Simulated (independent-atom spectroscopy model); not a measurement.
Calculated with the Sherman equation for a thick sample under monochromatic light: primary fluorescence only, ideal detector. Only a fixed set of main lines is modelled (Kα, Kβ; from Sc Lℓ, Lη, Lα, Lβ1-4,6,15, Lγ1-3; from Gd Mα and Mβ, which are rough), and Siegbahn partners within 80 eV are merged at their weighted mean. Lines under 1 keV or 0.3 % are left out. Conditions: 22.163 keV photons, incidence 60°, take-off 40° from the surface.

Task: Which composition gives this spectrum?

| energy (keV) | relative intensity |
| --- | --- |
| 1.185 | 0.57 |
| 3.335 | 0.38 |
| 3.768 | 13.4 |
| 4.029 | 9.3 |
| 4.101 | 7.9 |
| 4.302 | 2.5 |
| 4.572 | 1.1 |
| 4.829 | 1.3 |
| 5.362 | 3.1 |
| 6.050 | 1.7 |
| 6.054 | 100.0 |
| 6.687 | 21.1 |
| 6.713 | 82.1 |
| 6.832 | 31.7 |
| 6.867 | 1.3 |
| 7.102 | 25.0 |
| 7.790 | 13.5 |
| 8.098 | 10.9 |

A. Gd₂Te
B. GdTe
C. Gd₂Te₃
D. GdTe₂

Result: B. Assignments: 1.185 Gd Mα1,2, 3.335 Te Lℓ, 3.768 Te Lα1,2, 4.029 Te Lβ1, 4.101 Te Lβ3,4, 4.302 Te Lβ2,15, 4.572 Te Lγ1, 4.829 Te Lγ2,3, 5.362 Gd Lℓ, 6.050 Gd Lη, 6.054 Gd Lα1,2, 6.687 Gd Lβ4, 6.713 Gd Lβ1, 6.832 Gd Lβ3, 6.867 Gd Lβ6, 7.102 Gd Lβ2,15, 7.790 Gd Lγ1, 8.098 Gd Lγ2,3. In a thick sample the intensity ratios also depend on absorption in the matrix, so the composition follows only by matching a full calculation.
